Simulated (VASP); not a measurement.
# CdTe (P6_3mc) in VASP: further runs

The runs below take CdTe through single point, with r2SCAN.

All numbers are computed with VASP 6.6.1; they aren't measurements. Logs are shortened: lines on timing, memory, paths and dates and some standing lists are left out, and cuts for length are marked.

## (1) The structure

Symmetry: P6_3mc, No. 186, hexagonal system. The conventional cell has a = 4.633 Å, b = 4.633 Å, c = 7.602 Å, α = 90.00°, β = 90.00°, γ = 120.00°. Te (site symmetry 3m) has 4 Cd at 2.84 to 2.85 Å as nearest neighbours. Around Cd (site symmetry 3m) lie 4 Te at 2.84 to 2.85 Å.

Measurements of this composition are mostly on another form, of space group No. 216.

## (2) Single point, r2SCAN

INCAR reads:

```
PREC = Accurate
ENCUT = 500
EDIFF = 1E-6
ISMEAR = 0
SIGMA = 0.05
LREAL = F
LASPH = T
NELM = 100
ALGO = Normal
ISIF = 2
LWAVE = F
LCHARG = F
METAGGA = R2SCAN
LMIXTAU = T
NBANDS = 26
ADDGRID = F
```

KPOINTS reads:

```
regular mesh
0
Gamma
  6 6 3
```

POSCAR reads:

```
CdTe
1.0
    4.6332671542      0.0000000000      0.0000000000
   -2.3166335771      4.0125270580      0.0000000000
    0.0000000000      0.0000000000      7.6024321800
Te Cd
2 2
Direct
    0.6312480000      0.3140710000      0.8723160000
    0.3231920000      0.6621250000      0.3836760000
    0.6530250000      0.3292040000      0.5078560000
    0.3374040000      0.6721380000      0.0060030000
```

Potentials or basis: VASP PAW PBE potentials, release 64 (Te, Cd).

The run is started by

```sh
cat potpaw_PBE.64/Te/POTCAR potpaw_PBE.64/Cd/POTCAR > POTCAR
mpirun -np 1 vasp_std > vasp.out
```

OUTCAR:

```text
PREC = Accurate
   ENCUT = 500
   EDIFF = 1E-6
   ISMEAR = 0
   LREAL = F
   LASPH = T
   NELM = 100
   ISIF = 2
   METAGGA = R2SCAN

 Found     56 irreducible k-points:

 Following reciprocal coordinates:
            Coordinates               Weight
  0.000000  0.000000  0.000000      1.000000
  0.166667  0.000000  0.000000      2.000000
  0.000000  0.166667  0.000000      2.000000
 -0.166667  0.166667  0.000000      2.000000
  0.333333  0.000000  0.000000      2.000000
  0.000000  0.333333  0.000000      2.000000
   k-points           NKPTS =     56   k-points in BZ     NKDIM =     56   number of bands    NBANDS=     26
   number of dos      NEDOS =    301   number of ions     NIONS =      4
   total plane-waves  NPLWV =  72576
   dimension x,y,z NGX =    36 NGY =   36 NGZ =   56
   dimension x,y,z NGXF=    72 NGYF=   72 NGZF=  112
   ions per type =               2   2
   NGX,Y,Z   is equivalent  to a cutoff of  12.92, 12.92, 12.25 a.u.
   NGXF,Y,Z  is equivalent  to a cutoff of  25.83, 25.83, 24.49 a.u.
 SYSTEM =  unknown system
   PREC   = accura    normal or accurate (medium, high low for compatibility)
   ISTART =      0    job   : 0-new  1-cont  2-samecut
   ICHARG =      2    charge: 1-file 2-atom 10-const
   ISPIN  =      1    spin polarized calculation?
   LNONCOLLINEAR =      F non collinear calculations
   LSORBIT =      F    spin-orbit coupling
   LASPH  =      T    aspherical Exc in radial PAW
   ENCUT  =  500.0 eV  36.75 Ry    6.06 a.u.   8.45  8.45 13.86*2*pi/ulx,y,z
   NELM   =    100;   NELMIN=  2; NELMDL= -5     # of ELM steps
   EDIFF  = 0.1E-05   stopping-criterion for ELM
   LREAL  =      F    real-space projection
   EDIFFG = 0.1E-04   stopping-criterion for IOM
   NSW    =      0    number of steps for IOM
   IBRION =     -1    ionic relax: 0-MD 1-quasi-New 2-CG
   NFREE  =      0    steps in history (QN), initial steepest desc. (CG)
   ISIF   =      2    stress and relaxation
   ISYM   =      2    0-nonsym 1-usesym 2-fastsym
   POTIM  = 0.5000    time-step for ionic-motion
   TEBEG  =    0.0;   TEEND  =   0.0 temperature during run
   PSTRESS=    0.0 pullay stress
   NELECT =      36.0000    total number of electrons
   NUPDOWN=      -1.0000    fix difference up-down
   EMIN   =  10.00;   EMAX   =-10.00  energy-range for DOS
   EFERMI =   0.00;   METHOD = LEGACY
   ISMEAR =     0;   SIGMA  =   0.05  broadening in eV -4-tet -1-fermi 0-gaus
   EFERMI_NEDOS =   21; number of points for ismear=-14 and -15
   IALGO  =     38    algorithm
   IMIX   =      4    mixing-type and parameters
     AMIX     =   0.40;   BMIX     =  1.00
     AMIX_MAG =   1.60;   BMIX_MAG =  1.00
  volume/ion in A,a.u.               =      35.33       238.45
  Fermi-wavevector in a.u.,A,eV,Ry     =   1.037743  1.961049 14.652250  1.076910
  Thomas-Fermi vector in A             =   2.172195
   LORBIT       =      0    0 simple, 1 ext, 2 COOP (PROOUT), +10 PAW based schemes
   METAGGA = R2SCAN    functional components
   LHFCALC =     F    Hartree Fock is set to
   AEXX    =    0.0000 exact exchange contribution
   IVDW    =     0    specifies the selected vdW correction
   LEPSILON=     F    determine dielectric tensor
   LRPA    =     F    only Hartree local field effects (RPA)
 non-spin polarized calculation
 Gauss-broadening in eV      SIGMA  =   0.05
  energy-cutoff  :      500.00
  volume of cell :      141.34
 maximum number of plane-waves:      3633
 NGX is ok and might be reduce to    36
   NGX = 17   NGY = 17   NGZ = 27

 number of electron      35.9999999 magnetization

 Free energy of the ion-electron system (eV)
  ---------------------------------------------------
  ext. energy  EPLUGINS =         0.00000000
  ---------------------------------------------------
  free energy    TOTEN  =       -93.21057235 eV

  energy without entropy =      -93.21057235  energy(sigma->0) =      -93.21057235

 E-fermi :   2.0413     XC(G=0):  -8.9223

 val. band max:        1.8342231949   @ k =   0.0000   0.0000   0.0000
 cond. band min:       2.9792088526   @ k =   0.0000   0.0000   0.0000
 fundamental gap:      1.1449856577
 Fermi energy:         2.0413125024

 k-point     1 :       0.0000    0.0000    0.0000
  band No.  band energies     occupation
      1      -9.5645      2.00000
      2      -9.1809      2.00000
      3      -6.7141      2.00000
      4      -6.7016      2.00000
      5      -6.6629      2.00000
      6      -6.6441      2.00000
[... 18 lines left out ...]
     25       8.1733      0.00000
     26       9.4428      0.00000

 k-point     2 :       0.1667    0.0000    0.0000
  band No.  band energies     occupation
      1      -9.4831      2.00000
      2      -9.1456      2.00000
      3      -6.7014      2.00000
      4      -6.6890      2.00000
      5      -6.6240      2.00000
      6      -6.6132      2.00000
[... 18 lines left out ...]
     25       8.6001      0.00000
     26       8.8075      0.00000

 k-point     3 :       0.0000    0.1667    0.0000
  band No.  band energies     occupation
      1      -9.4780      2.00000
      2      -9.1453      2.00000
      3      -6.6898      2.00000
      4      -6.6648      2.00000
      5      -6.6326      2.00000
      6      -6.6117      2.00000
[... 18 lines left out ...]
     25       8.5765      0.00000
     26       8.6868      0.00000

 k-point     4 :      -0.1667    0.1667    0.0000
  band No.  band energies     occupation
      1      -9.4783      2.00000
      2      -9.1450      2.00000
      3      -6.6937      2.00000
      4      -6.6633      2.00000
      5      -6.6290      2.00000
      6      -6.6139      2.00000
[... 18 lines left out ...]
     25       8.5868      0.00000
     26       8.6930      0.00000

 k-point     5 :       0.3333    0.0000    0.0000
  band No.  band energies     occupation
      1      -9.3120      2.00000
      2      -9.0839      2.00000
      3      -6.6782      2.00000
      4      -6.6685      2.00000
      5      -6.5838      2.00000
      6      -6.5486      2.00000
[... 18 lines left out ...]
     25       9.1771      0.00000
     26       9.5000      0.00000

 k-point     6 :       0.0000    0.3333    0.0000
  band No.  band energies     occupation
      1      -9.2927      2.00000
      2      -9.0867      2.00000
      3      -6.6506      2.00000
      4      -6.6253      2.00000
      5      -6.5765      2.00000
      6      -6.5457      2.00000
[... 18 lines left out ...]
     25       8.9627      0.00000
     26       9.6356      0.00000

 [... further k-points ...]

------------------------ aborting loop because EDIFF is reached ----------------------------------------

  FORCE on cell =-STRESS in cart. coord.  units (eV):
  Direction    XX          YY          ZZ          XY          YZ          ZX
  --------------------------------------------------------------------------------------
  -------------------------------------------------------------------------------------
  Total       -0.3409361      0.5124249      0.4827569     -0.5728164     -0.3035703     -0.2263622
  in kB       -3.8647885      5.8087535      5.4724430     -6.4933404     -3.4412161     -2.5659994
  external PRESSURE =       2.4721360 kB  Pullay stress =       0.0000000 kB

 VOLUME and BASIS-vectors are now :
 -----------------------------------------------------------------------------
  energy-cutoff  :      500.00
  volume of cell :      141.34
      direct lattice vectors                 reciprocal lattice vectors
     4.633267154  0.000000000  0.000000000     0.215830421  0.124609752  0.000000000
    -2.316633577  4.012527058  0.000000000     0.000000000  0.249219503  0.000000000
     0.000000000  0.000000000  7.602432180     0.000000000  0.000000000  0.131536852

 POSITION                                       TOTAL-FORCE (eV/Angst)
 -----------------------------------------------------------------------------------
      2.19715      1.26022      6.63172         0.367692      0.361494      0.422794
     -0.03647      2.65679      2.91687        -0.088988     -0.004080     -0.259744
      2.26299      1.32094      3.86094         0.060518     -0.015795     -0.256942
      0.00619      2.69697      0.04564        -0.339222     -0.341619      0.093892
 -----------------------------------------------------------------------------------
    total drift:                               -0.000346     -0.000279     -0.001080

  FREE ENERGIE OF THE ION-ELECTRON SYSTEM (eV)
  ---------------------------------------------------
  free  energy   TOTEN  =       -93.2105723517 eV

  energy  without entropy=      -93.2105723517  energy(sigma->0) =      -93.21057235
```

It took 11 min on 1 thread of Intel Xeon 6975P-C (Granite Rapids), shared host; peak memory 0.37 GiB.

These settings aren't checked as converged: the numbers below hold their error.

Results:

```yaml
Free_energy: -93.2106 eV
Pressure: 0.2 GPa
Largest_force: 0.667 eV/Å
Band_gap_on_the_k_mesh: 1.15 eV, direct
```

Caveat: the PAW data sets were made with another functional, which shifts forces and pressure a little; spin-orbit coupling is left out, which moves the levels of the heavy elements.

## (3) Single point, r2SCAN

Edit INCAR of step 2 so:

```diff
@@ -1,4 +1,4 @@
 PREC = Accurate
-ENCUT = 500
-EDIFF = 1E-6
+ENCUT = 900
+EDIFF = 1E-8
 ISMEAR = 0
```

KPOINTS reads:

```
regular mesh
0
Gamma
  10 10 5
```

POSCAR reads:

```
CdTe
1.0
    4.6332671542      0.0000000000      0.0000000000
   -2.3166335771      4.0125270580      0.0000000000
    0.0000000000      0.0000000000      7.6024321800
Te Cd
2 2
Direct
    0.6666666667      0.3333333333      0.8746354400
    0.3333333333      0.6666666667      0.3746354400
    0.6666666667      0.3333333333      0.5003645600
    0.3333333333      0.6666666667      0.0003645600
```

Potentials or basis: VASP PAW PBE potentials, release 64 (Te, Cd).

The run is started by

```sh
cat potpaw_PBE.64/Te/POTCAR potpaw_PBE.64/Cd/POTCAR > POTCAR
mpirun -np 1 vasp_std > vasp.out
```

OUTCAR:

```text
PREC = Accurate
   ENCUT = 900
   EDIFF = 1E-8
   ISMEAR = 0
   LREAL = F
   LASPH = T
   NELM = 100
   ISIF = 2
   METAGGA = R2SCAN

 ion  position               nearest neighbor table
   1  0.667  0.333  0.875-   4 2.84   4 2.84   4 2.84   3 2.85
   2  0.333  0.667  0.375-   3 2.84   3 2.84   3 2.84   4 2.85
   3  0.667  0.333  0.500-   2 2.84   2 2.84   2 2.84   1 2.85
   4  0.333  0.667  0.000-   1 2.84   1 2.84   1 2.84   2 2.85

  LATTYP: Found a hexagonal cell.
 ALAT       =     4.6332671542
 C/A-ratio  =     1.6408361372

  Lattice vectors:

 A1 = (   4.6332671542,   0.0000000000,   0.0000000000)
 A2 = (  -2.3166335771,   4.0125270580,   0.0000000000)
 A3 = (   0.0000000000,   0.0000000000,   7.6024321800)

Analysis of symmetry for initial positions (statically):
=====================================================================
 Subroutine PRICEL returns:
 Original cell was already a primitive cell.

 Routine SETGRP: Setting up the symmetry group for a
 hexagonal supercell.

 Subroutine GETGRP returns: Found 12 space group operations
 (whereof  6 operations were pure point group operations)
 out of a pool of 24 trial point group operations.

The static configuration has the point symmetry C_3v.
 The point group associated with its full space group is C_6v.

Analysis of symmetry for dynamics (positions and initial velocities):
=====================================================================
 Subroutine PRICEL returns:
 Original cell was already a primitive cell.

 Routine SETGRP: Setting up the symmetry group for a
 hexagonal supercell.

 Subroutine GETGRP returns: Found 12 space group operations
 (whereof  6 operations were pure point group operations)
 out of a pool of 24 trial point group operations.

The dynamic configuration has the point symmetry C_3v.
 The point group associated with its full space group is C_6v.

 Subroutine INISYM returns: Found 12 space group operations
[... 121 lines left out ...]
     AMIX_MAG =   1.60;   BMIX_MAG =  1.00
  volume/ion in A,a.u.               =      35.33       238.45
  Fermi-wavevector in a.u.,A,eV,Ry     =   1.037743  1.961049 14.652250  1.076910
  Thomas-Fermi vector in A             =   2.172195
   LORBIT       =      0    0 simple, 1 ext, 2 COOP (PROOUT), +10 PAW based schemes
   METAGGA = R2SCAN    functional components
   LHFCALC =     F    Hartree Fock is set to
   AEXX    =    0.0000 exact exchange contribution
   IVDW    =     0    specifies the selected vdW correction
   LEPSILON=     F    determine dielectric tensor
   LRPA    =     F    only Hartree local field effects (RPA)
 non-spin polarized calculation
 Gauss-broadening in eV      SIGMA  =   0.05
  energy-cutoff  :      900.00
  volume of cell :      141.34
 maximum number of plane-waves:      8692
 NGX is ok and might be reduce to    48
   NGX = 23   NGY = 23   NGZ = 37

 number of electron      35.9999999 magnetization

 Free energy of the ion-electron system (eV)
  ---------------------------------------------------
  ext. energy  EPLUGINS =         0.00000000
  ---------------------------------------------------
  free energy    TOTEN  =       -93.28349143 eV

  energy without entropy =      -93.28349143  energy(sigma->0) =      -93.28349143

 E-fermi :   2.0489     XC(G=0):  -8.9235

 val. band max:        1.7824611381   @ k =   0.0000   0.0000   0.0000
 cond. band min:       2.9787986558   @ k =   0.0000   0.0000   0.0000
 fundamental gap:      1.1963375177
 Fermi energy:         2.0489160889

 k-point     1 :       0.0000    0.0000    0.0000
  band No.  band energies     occupation
      1      -9.5496      2.00000
      2      -9.1751      2.00000
      3      -6.6754      2.00000
      4      -6.6696      2.00000
      5      -6.6696      2.00000
      6      -6.6236      2.00000
[... 685 lines left out ...]
     25       9.6832      0.00000
     26      10.2502      0.00000

 [... further k-points ...]

------------------------ aborting loop because EDIFF is reached ----------------------------------------

  FORCE on cell =-STRESS in cart. coord.  units (eV):
  Direction    XX          YY          ZZ          XY          YZ          ZX
  --------------------------------------------------------------------------------------
  -------------------------------------------------------------------------------------
  Total        0.0344923      0.0344923      0.0263174      0.0000000      0.0000000      0.0000000
  in kB        0.3909986      0.3909986      0.2983287      0.0000000      0.0000000      0.0000000
  external PRESSURE =       0.3601086 kB  Pullay stress =       0.0000000 kB

 VOLUME and BASIS-vectors are now :
 -----------------------------------------------------------------------------
  energy-cutoff  :      900.00
  volume of cell :      141.34
      direct lattice vectors                 reciprocal lattice vectors
     4.633267154  0.000000000  0.000000000     0.215830421  0.124609752  0.000000000
    -2.316633577  4.012527058  0.000000000     0.000000000  0.249219503  0.000000000
     0.000000000  0.000000000  7.602432180     0.000000000  0.000000000  0.131536852

 POSITION                                       TOTAL-FORCE (eV/Angst)
 -----------------------------------------------------------------------------------
      2.31663      1.33751      6.64936        -0.000000      0.000000      0.000559
     -0.00000      2.67502      2.84814         0.000000     -0.000000      0.000559
      2.31663      1.33751      3.80399        -0.000000      0.000000     -0.000559
     -0.00000      2.67502      0.00277         0.000000     -0.000000     -0.000559
 -----------------------------------------------------------------------------------
    total drift:                                0.000000     -0.000000     -0.000729

  FREE ENERGIE OF THE ION-ELECTRON SYSTEM (eV)
  ---------------------------------------------------
  free  energy   TOTEN  =       -93.2834914325 eV

  energy  without entropy=      -93.2834914325  energy(sigma->0) =      -93.28349143
```

OSZICAR:

```text
N       E                     dE             d eps       ncg     rms          rms(c)
DAV:   1     0.205353080822E+03    0.20535E+03   -0.21936E+04  2184   0.189E+03
DAV:   2    -0.867684694753E+02   -0.29212E+03   -0.28073E+03  2308   0.353E+02
DAV:   3    -0.102243012245E+03   -0.15475E+02   -0.15391E+02  2648   0.795E+01
[... 23 lines left out ...]
DAV:  27    -0.932834900434E+02   -0.43151E-05   -0.21809E-06  2204   0.134E-02    0.852E-03
DAV:  28    -0.932834911383E+02   -0.10950E-05   -0.10670E-06  2360   0.799E-03    0.444E-03
DAV:  29    -0.932834914794E+02   -0.34114E-06   -0.92559E-08  2248   0.286E-03    0.386E-03
DAV:  30    -0.932834914369E+02    0.42575E-07   -0.22969E-07  2244   0.277E-03    0.169E-03
DAV:  31    -0.932834914325E+02    0.44083E-08   -0.75259E-08  2270   0.148E-03
   1 F= -.93283491E+02 E0= -.93283491E+02  d E =-.523347E-16
```

Run time: 26 min. Hardware: 1 thread of Intel Xeon 6975P-C (Granite Rapids), shared host; peak memory 0.63 GiB.

What came out:

```yaml
Free_energy: -93.2835 eV
Pressure: 0.0 GPa
Band_gap_on_the_k_mesh: 1.20 eV, direct
```

Levels at points of the mesh, in eV from the valence-band top:
```tsv
k point	band 14	band 15	band 16	band 17	band 18	band 19	band 20	band 21	band 22	band 23
(0.00, 0.00, 0.00)	-0.76	-0.76	-0.07	0.00	0.00	1.20	2.03	4.97	4.97	5.20
(0.50, 0.00, 0.00)	-3.66	-2.61	-1.79	-1.36	-0.75	2.78	3.04	4.39	5.58	5.96
```

Caveat: the PAW data sets were made with another functional, which shifts forces and pressure a little; spin-orbit coupling is left out, which moves the levels of the heavy elements. r2SCAN opens gaps a little over a GGA but as a rule still falls short of measured ones.

## (4) For comparison

An earlier run on the cell as given: functional PBE; potentials or basis VASP PAW PBE potentials, release 64 (Te, Cd); cutoff 520 eV; k mesh 7 × 7 × 4; occupations fermi-dirac, width 0.05 eV; no spin polarisation.

* Pressure: 1.1 GPa
* Band gap on the k mesh: 0.69 eV, direct
